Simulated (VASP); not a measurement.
# AgBr, self-consistent run: which settings are enough?

AgBr, Fm-3m (no. 225), 2 atoms in the cell. HSE06; PAW potentials Ag, Br (PBE set). VASP 6.6.1.

Wanted: energy within 0.2 meV/atom; levels at the zone centre within 0.003 eV.

What the run is for: comparing ways to start; Accuracy asked: tight.

Levels at the zone centre: counted from the valence top at that point.

POSCAR:
```
AgBr
1.0
    0.0000000000      2.8701500000      2.8701500000
    2.8701500000      0.0000000000      2.8701500000
    2.8701500000      2.8701500000      0.0000000000
Ag Br
1 1
Direct
    0.0000000000      0.0000000000      0.0000000000
    0.5000000000      0.5000000000      0.5000000000
```

## How the run starts (with a second run first)

| How the run starts (with a second run first) | Energy less reference (meV/atom) | Levels at the zone centre, largest deviation (eV) |
|---|---|---|
| from scratch: 17 SCF iterations | 0.00 | 0.0000 |
| PBE orbitals (WAVECAR): 11 + 7 SCF iterations | 0.00 | 0.0000 |
| PBE density (CHGCAR): 11 + 12 SCF iterations | 0.00 | 0.0004 |
| loose PBE orbitals: 8 + 7 SCF iterations | 0.00 | 0.0001 |
| coarse exchange grid first: 11 + 4 + 5 SCF iterations | 0.00 | 0.0001 |

Chosen: PBE orbitals (WAVECAR): 11 + 7 SCF iterations; it ran faster than the first row here, though the host's load varied.

## All choices together

| Input | Energy less reference (meV/atom) | Levels at the zone centre, largest deviation (eV) | Time (s) |
|---|---|---|---|
| chosen settings | 0.00 | 0.0000 | 254 |
| reference settings throughout | 0.00 | 0.0000 | 430 |

The tolerance is met.

Values of the reference run: Levels at the zone centre: 0, 0, 3.871 eV from the valence top at Gamma.

## The input

INCAR.step1:
```
SYSTEM = AgBr
ISMEAR   = 0              ! smearing method
SIGMA    = 0.03           ! smearing width, eV
LWAVE    = .TRUE.         ! write WAVECAR
LCHARG   = .TRUE.         ! write CHGCAR
ISIF     = 2              ! what is computed and relaxed
PREC     = Accurate       ! precision mode
LASPH    = .TRUE.         ! aspherical terms in the spheres
LREAL    = .FALSE.        ! projectors in reciprocal space
ALGO     = Normal         ! electronic algorithm
EDIFF    = 1E-5           ! SCF threshold, eV
NELM     = 120            ! most SCF steps
GGA_COMPAT= .FALSE.      
ENCUT    = 400            ! plane-wave cutoff, eV
EFERMI   = MIDGAP       
GGA      = PE             ! functional
```

INCAR.step2, as INCAR.step1 but for:
```
- LWAVE = .TRUE.
- LCHARG = .TRUE.
- EDIFF = 1E-5
+ LHFCALC = .TRUE.
+ HFSCREEN = 0.2
+ LWAVE = .FALSE.
+ LCHARG = .FALSE.
+ EDIFF = 1E-6
+ PRECFOCK = Normal
+ ISTART = 1
```

KPOINTS:
```
k-points
0
Gamma
  4 4 4
```

Commands (each step's output is kept before the next begins):
```
cat potpaw_PBE.64/Ag/POTCAR potpaw_PBE.64/Br/POTCAR > POTCAR
cp INCAR.step1 INCAR
mpirun -np 1 vasp_std > vasp.out
cp INCAR.step2 INCAR
mpirun -np 1 vasp_std > vasp.out
```

The chosen input took VASP 6.6.1 254 s on 1 core (AMD EPYC 7R43 (Zen 3)), a shared host.
